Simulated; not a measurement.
# Mg2H4Ru, a database entry at a rescaled volume

```yaml
crystal:
  lattice:
    - [3.53086, 4.23946, 0.00000]
    - [3.53086, -4.23946, 0.00000]
    - [0.00000, 0.00000, -4.86246]
  atoms:
    - { symbol: H, position: [0.27700, 0.72300, 0.51500] }
    - { symbol: H, position: [0.72300, 0.27700, 0.01500] }
    - { symbol: H, position: [0.72300, 0.27700, 0.48500] }
    - { symbol: H, position: [0.27700, 0.72300, 0.98500] }
    - { symbol: Ru, position: [0.13500, 0.86500, 0.75000] }
    - { symbol: Ru, position: [0.86500, 0.13500, 0.25000] }
    - { symbol: H, position: [0.87790, 0.65410, 0.75000] }
    - { symbol: H, position: [0.12210, 0.34590, 0.25000] }
    - { symbol: H, position: [0.65410, 0.87790, 0.25000] }
    - { symbol: H, position: [0.34590, 0.12210, 0.75000] }
    - { symbol: Mg, position: [0.64900, 0.93100, 0.75000] }
    - { symbol: Mg, position: [0.35100, 0.06900, 0.25000] }
    - { symbol: Mg, position: [0.93100, 0.64900, 0.25000] }
    - { symbol: Mg, position: [0.06900, 0.35100, 0.75000] }
```

Single point with PBEsol, no spin polarisation. Cutoff 420 eV, PAW datasets, 5×5×5 Γ-centred k mesh, gaussian filling (width 0.0505 eV).

Formation energy: -0.37 eV an atom against the elements' usual phases (free molecules for gases, crystals otherwise, with no correction for O₂ or N₂), so it is bound against them; other compounds may still compete. Relaxing would lower it.
Charges: Bader charges in e: Mg +1.59, Ru -1.13, H -0.56 to -0.46. In the mean Mg gives up most and Ru takes most.
Electronic structure: The gap is 0.79 eV, indirect (the least direct gap found is 1.79 eV). A semilocal functional usually gives too small a gap.
Forces: The largest is on Ru6 (and as large on other atoms): 0.43 eV/Å, components (0.00, 0.43, 0.00). It makes 136° with the line to a nearest neighbour, H2 at 1.66 Å, pointing away from it.

Origin: a database entry at a rescaled volume. Caveats: the mesh misses a band edge that the path finds.

Timing: the run behind this (14 atoms in its input) took 2.5 min on one thread (processor not recorded). The program was a development build.
